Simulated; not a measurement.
ThGe2Rh2, 5 atoms in the cell. Symmetry: I4/mmm, No. 139, tetragonal system. The conventional cell has a = 4.230 Å, b = 4.230 Å, c = 10.042 Å, α = 90.00°, β = 90.00°, γ = 90.00°. Th (site symmetry 4/mmm) is surrounded by 8 Ge at 3.24 Å and 8 Rh at 3.28 Å. Rh (site symmetry -4m2) is surrounded by 4 Ge at 2.46 Å. Around Ge (site symmetry 4mm) lie 4 Rh at 2.46 Å and 1 Ge at 2.51 Å. 

```yaml
Program: an electronic-structure code
Task: single point
Functional: PBE
Potentials_or_basis: built-in PAW
Cutoff: "420 eV (not typed: the program's choice for these potentials)"
k_mesh: 9 × 9 × 9
Occupations: fermi-dirac, width 0.05 eV
Spin: no spin polarisation
```

Potentials or basis: built-in PAW.

Launch:

```console
$ dft run input.yaml --threads 2 --pin off --max-ram 5120MiB --backend cpu --events-out ev --progress --plain --runs-dir out
```

Hardware: 2 threads of Arm Neoverse V2, with other jobs on the host.

Question: Estimate the wall time of this run.

Answer: Run time: 7.3 s on 2 threads of Arm Neoverse V2, on a shared host, peak memory 0.55 GiB. Counts: scf iterations 7, plane waves 1725, k points 75, bands 45.
